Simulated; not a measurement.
# In2Au: the effect of functional

Crystal: In2Au.

```
CELL_PARAMETERS angstrom
0.00000 3.25100 3.25100
3.25100 0.00000 3.25100
3.25100 3.25100 0.00000
ATOMIC_POSITIONS crystal
Au 0.00000 0.00000 0.00000
In 0.75000 0.75000 0.75000
In 0.25000 0.25000 0.25000
```

Alike in all runs:

* Program: an electronic-structure code
* Task: equation of state
* Potentials or basis: built-in PAW
* k mesh: 7 × 7 × 7
* Occupations: fermi-dirac, width 0.05 eV
* Spin: no spin polarisation

Task: One run gave: V0 of scaled cells 23.74 Å³/atom; B0 62 GPa. Which functional did it use?
A. PBEsol
B. LDA
C. r2SCAN

Result: C.

```csv
functional,cutoff,V0 of scaled cells (Å³/atom),B0 (GPa)
LDA,420 eV,22.64,70
PBEsol,420 eV,23.43,61
r2SCAN,500 eV,23.74,62
```

Caveats: the PAW data sets come from PBE, with cores solved anew for the run's functional, which leaves a small shift of forces and pressure.

Not every run made on this cell is shown here.

Run times: 3 timed runs behind this (inputs of 3 atoms) took 6.7 to 15 s of wall time each, on 1 to 2 threads of Intel Xeon Platinum 8488C (Sapphire Rapids) or Intel Xeon at 2.3 GHz. The hosts were shared with other jobs. The program was a development build.
